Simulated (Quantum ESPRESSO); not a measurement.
Runs of Quantum ESPRESSO 7.5 on Rh. The structure is cubic, space group Fm-3m (No. 225). The conventional cell has a = 3.796 Å, b = 3.796 Å, c = 3.796 Å, α = 90.00°, β = 90.00°, γ = 90.00°. Rh (site symmetry m-3m) is surrounded by 12 Rh at 2.68 Å. 

```tsv
task	level	potentials or basis	cell	k mesh	cutoff (eV)	SCF threshold	symmetry	gap on the mesh (eV)	pressure (GPa)
band structure	PBEsol	SG15 PBE 1.2	as given	12 × 12 × 12	952	2e-10 Ry	-	none	-4.2
single point	PBEsol	GBRV 1.5 PBEsol	cell strained at random at fixed volume	12 × 12 × 12	612	2e-10 Ry	-	none	-1.8
band structure	RPBE	SG15 PBE 1.2	as given	12 × 12 × 12	952	2e-10 Ry	-	none	(a)
band structure	SCAN	SG15 PBE 1.2	as given	9 × 9 × 9	952	1e-08 Ry	off	none	-3.8
band structure	M06L	SG15 PBE 1.2	as given	9 × 9 × 9	952	1e-08 Ry	off	none	(b)
band structure	r2SCAN	SG15 PBE 1.2	as given	9 × 9 × 9	952	1e-08 Ry	off	none	-1.0
single point	PBEsol	GBRV 1.5 PBEsol	as given	12 × 12 × 12	612	2e-10 Ry	-	none	-3.0
band structure	EV93PW91	SG15 PBE 1.2	as given	12 × 12 × 12	952	2e-10 Ry	-	none	36.2
band structure	PBEsol	GBRV 1.5 PBEsol	as given	12 × 12 × 12	612	2e-10 Ry	-	none	-3.0
band structure	rSCAN	SG15 PBE 1.2	as given	9 × 9 × 9	952	1e-08 Ry	off	none	-1.7
```

Alike in all rows: no spin polarisation; smearing fermi-dirac 0.05 eV.

Problem. Estimate the missing entries.

Solution. (a) 12.8; (b) 4.7.

Caveats: the potentials were made for another functional, which shifts forces and pressure (some runs); the potentials were made for a functional far from this one (some runs); the pressure on the cell as given is tens of GPa (some runs).

A k mesh can miss the band edges, and the runs leave out spin-orbit coupling on Rh.

A gap of «none» marks a metal or a gap under the smearing width.

The runs don't all hold the same shells in valence.

Runs at the PBE level aren't shown here.

Cost: 10 timed runs behind this took 5.5 s to 5.5 min of wall time each (median 26 s), on 1 to 2 threads or MPI ranks of Arm Neoverse V1 or Arm Neoverse V2. For example: PBEsol band structure (2 runs), 6.6 to 23 s each on 1 to 2 threads or MPI ranks; PBEsol single point (2 runs), 5.5 to 30 s each on 2 MPI ranks; EV93PW91 band structure, 23 s on one thread; r2SCAN band structure, 4.4 min on one thread; SCAN band structure, 4.8 min on one thread; M06L band structure, 5.5 min on one thread. This isn't a like-for-like benchmark. The hosts were shared, so the times are rough.
